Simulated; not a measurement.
Computed with DFT PBE, scalar-relativistic, plane waves, PAW.

Plane waves to 420 eV, a k mesh through Γ of 15×15×15 on the computed 4-atom cell and Gaussian smearing (0.10 eV); no spin polarisation.

```xyz
4
Lattice="1.6078 0.9283 5.0499 -1.6078 0.9283 5.0499 0.0000 -1.8565 5.0499" Properties=species:S:1:pos:R:3 pbc="T T T"
Hf    0.0000    0.0000    0.0000
Ta    0.0000    0.0000    7.5749
N     0.0000    0.0000    3.8754
N     0.0000    0.0000   11.2744
```

Q: Is this geometry at equilibrium? Which atom feels the largest force?

A: It isn't. Atom 3 (N) feels (0.00, 0.00, -1.37) eV/Å, 1.367 eV/Å in size, and symmetry-related atoms feel the same size.

Q: Give all forces and the stress.

A:
```csv
atom,Fx,Fy,Fz
Hf1,0.000,0.000,0.000
Ta2,0.000,0.000,0.000
N3,0.000,0.000,-1.367
N4,0.000,0.000,1.367
```
Stress (GPa, compression positive):
```
-3.08  0.00  0.00
 0.00 -3.08  0.00
 0.00  0.00  5.44
```

Spin–orbit coupling is left out, which can shift energies with elements as heavy as these. Spin polarisation was left out, and a magnetic state may lie lower.

Time and hardware: the PBE single point behind this (4 atoms in its input) needed 22 s (wall time) on one thread (processor not recorded). The program was a development build.
